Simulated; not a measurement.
**NbAgO3: equation of state with PBE**

The system is NbAgO3.

```
CELL_PARAMETERS angstrom
4.02399 0.00000 0.00000
0.00000 4.02399 0.00000
0.00000 0.00000 4.02399
ATOMIC_POSITIONS crystal
Ag 0.50000 0.50000 0.50000
Nb 0.00000 0.00000 0.00000
O 0.00000 0.00000 0.50000
O 0.00000 0.50000 0.00000
O 0.50000 0.00000 0.00000
```

The cell comes from a database or a generator and needn't be the stable form of this composition.

- Program: an electronic-structure code
- Task: equation of state
- Functional: PBE
- Potentials or basis: built-in PAW
- Cutoff: 420 eV
- Density cutoff: 1680 eV
- k mesh: 7 × 7 × 7
- Occupations: fermi-dirac, width 0.05 eV
- Spin: no spin polarisation

```json
{
 "Equilibrium volume": "12.73 Å³/atom",
 "Bulk modulus": "191 GPa",
 "Pressure derivative of the bulk modulus": "4.7 (rough: it moves with the points fitted)"
}
```

Energy against volume, from the lowest point:
```
volume (Å³/atom)  energy (meV/atom)
          12.250              11.42
          12.510               2.13
          12.771               0.00
          13.032               4.03
          13.292              13.73
          13.553              28.21
          13.814              47.32
```

All runs of the series together: 8.9 s on 2 threads of Arm Neoverse V2 (shared host).
